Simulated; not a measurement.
Layered crystal of ZrCl₂, relaxed:

```
Zr Cl
1.0
     1.68736    0.97420    6.43333
    -1.68736    0.97420    6.43333
     0.00000   -1.94839    6.43333
Zr Cl
1 2
Direct
  0.99990 0.99990 0.99990
  0.57786 0.57786 0.57786
  0.75524 0.75524 0.75524
```

Level of theory: DFT PBE+D3(BJ), scalar-relativistic, plane waves, PAW. Plane waves to 420 eV, a k mesh through Γ of 9×9×9 on the computed 3-atom cell and Gaussian smearing (0.02 eV); no spin polarisation.

(1) What does it cost to take out one layer and relax it free-standing?

Gaps are read on the k meshes alone.

An odd mesh misses points on the zone edge, so a gap read on it can be too wide.

Answers

(1) 20.0 meV/Å² (66 meV/atom). The layer's area changes by +0.1 %. The gap on the mesh goes from 0.82 eV to 0.96 eV. The layer is isolated along c and computed on a 9×9×1 mesh.

Run times: of two of the runs behind this (PBE+D3(BJ) cell relaxation; inputs of 3 atoms), the shorter took 31 s of wall time and the longer 53 s, on one thread of Arm Neoverse V1 (where recorded). Some hosts were shared with other jobs. The program was a development build.
